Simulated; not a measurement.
CdI2: the effect of functional

Crystal: CdI2.

```
CELL_PARAMETERS angstrom
4.29985 0.00000 0.00000
-2.14992 3.72378 0.00000
0.00000 0.00000 6.94926
ATOMIC_POSITIONS crystal
I 0.66667 0.33333 0.75080
I 0.33333 0.66667 0.24920
Cd 0.00000 0.00000 0.00000
```

The cell isn't the ideal one: volume scaled by 1.04.

Alike in all runs:

- Program: an electronic-structure code
- Task: single point
- Potentials or basis: built-in PAW
- k mesh: 7 × 7 × 4
- Occupations: fermi-dirac, width 0.05 eV
- Spin: no spin polarisation

```tsv
functional	cutoff	gap on the mesh (eV)	pressure (GPa)	largest force (eV/Å)
LDA	420 eV (not typed: the program's choice for these potentials)	2.09	-2.9	0.42
PBE	420 eV (not typed: the program's choice for these potentials)	2.36	0.5	0.08
PBEsol	420 eV (not typed: the program's choice for these potentials)	2.25	-1.6	0.29
r2SCAN	500 eV (not typed: the program's choice for these potentials)	?	?	?
```

Task: What does the run with functional r2SCAN give?

Result: gap on the mesh 2.82 eV; pressure -0.3 GPa; largest force 0.16 eV/Å.

Caveats: odd divisions of the mesh miss points on the zone boundary, where band edges often lie, so the gap on the mesh can be too wide; spin-orbit coupling is left out, which moves the levels of the heavy elements; the PAW data sets come from PBE, with cores solved anew for the run's functional, which leaves a small shift of forces and pressure (some runs); this functional lacks dispersion, which binds the layers, so the pressure and a relaxed spacing across them are unreliable (some runs).

A k mesh can miss the band edges.

Wall times with 3 atoms in the input: PBEsol single point, 3.3 s; LDA single point, 3.6 s; PBE single point, 3.8 s; r2SCAN single point, 7.9 s. They ran on 2 threads of Intel Xeon at 2.7 GHz. Launch command: `dft run input.yaml --threads 2 --pin off --max-ram 5632MiB --backend cpu --events-out ev --progress --plain --runs-dir out`. The times give a sense of scale, and aren't a controlled comparison. The hosts were shared, and the program was a development build.
